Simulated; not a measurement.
## Equation of state of LaN

Space group Fm-3m (No. 225). a = 5.290 Å, b = 5.290 Å, c = 5.290 Å, α = 90.00°, β = 90.00°, γ = 90.00°
| atom | site | symmetry | x | y | z |
| --- | --- | --- | --- | --- | --- |
| La | 4a | m-3m | 0.0000 | 0.0000 | 0.0000 |
| N | 4b | m-3m | 0.5000 | 0.0000 | 0.0000 |

The runs use the primitive cell with vectors (0.000, 2.645, 2.645), (2.645, 0.000, 2.645), (2.645, 2.645, 0.000) Å, to which the k mesh refers.

The cell is COD entry 1537959, as deposited and not checked against the literature; nothing was relaxed.

Spin–orbit coupling is left out, though it moves levels of the heavy atoms by tenths of an eV or more.

Levels of theory: DFT, PBE, all-electron LAPW, scalar-relativistic; DFT, PBE, PAW with the program's default frozen-core files, scalar-relativistic.

For LAPW: a Γ-centred 8×8×8 k mesh, Fermi–Dirac smearing of 0.01 eV, basis error target 1 meV/atom, no spin polarisation. PAW takes a cutoff of 420 eV at this cell. The runs share mesh, smearing and spin set-up. Plane-wave (PAW) pressures include the program's estimate of the Pulay term.

The cell above is scaled evenly, with fractional coordinates and shape held.

```
V/V(cell)  V (Å³/atom)  P, LAPW (GPa)  P, PAW (GPa)  free energy over the lowest listed, PAW (meV/atom)
   0.9600       17.764           7.19          7.13                                                19.4
   0.9800       18.134           4.14          4.08                                                 6.5
   1.0000       18.504           1.40          1.34                                                 0.3
   1.0200       18.875          -0.93         -0.98                                                 0.0
   1.0400       19.245          -3.07         -3.12                                                 4.8
```

Task: What do Birch–Murnaghan fits to the pressures give?

Result: LAPW: V0 = 18.72 Å³/atom, B0 = 119 GPa, B0′ = 5.3; PAW: V0 = 18.71 Å³/atom, B0 = 119 GPa, B0′ = 5.4.

PAW's V0 lies -0.05 % from the all-electron value and its B0 0.2 %. Symmetry fixes shape and coordinates here, so this is the relaxed modulus.

Time and hardware: 10 timed runs behind this (inputs of 2 atoms) took 2.5 to 10 s of wall time each (median 5.4 s), on one thread (processor not recorded). The program was a development build.
